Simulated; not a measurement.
# ZnS with nitrogen replacing S: what each run costs

ZnS with nitrogen replacing S, cell charge -1. Cell: 32 atoms, space group P3m1, a = 7.612 Å, b = 7.612 Å, c = 12.476 Å, α = 90.00°, β = 90.00°, γ = 120.00°.

All runs are DFT with the program on 1 thread of Intel Xeon Platinum 8488C (Sapphire Rapids) (x86_64; 44 cores open to the job, memory cap 3.0 GiB, no GPU), a shared host.

Task: Rank the runs by wall time, shortest first.
A. relaxation of the ions, PBE, 420 eV, 3×3×2 k-points, smearing 0.01 eV
B. single point at relaxed positions, r2SCAN, 500 eV, 3×3×2 k-points, smearing 0.01 eV
C. single point, PBE, 420 eV, 3×3×2 k-points, smearing 0.01 eV

Result: C (2 min, 1.3 GiB), B (3.3 min, 2.4 GiB), A (5.9 min, 1.4 GiB).
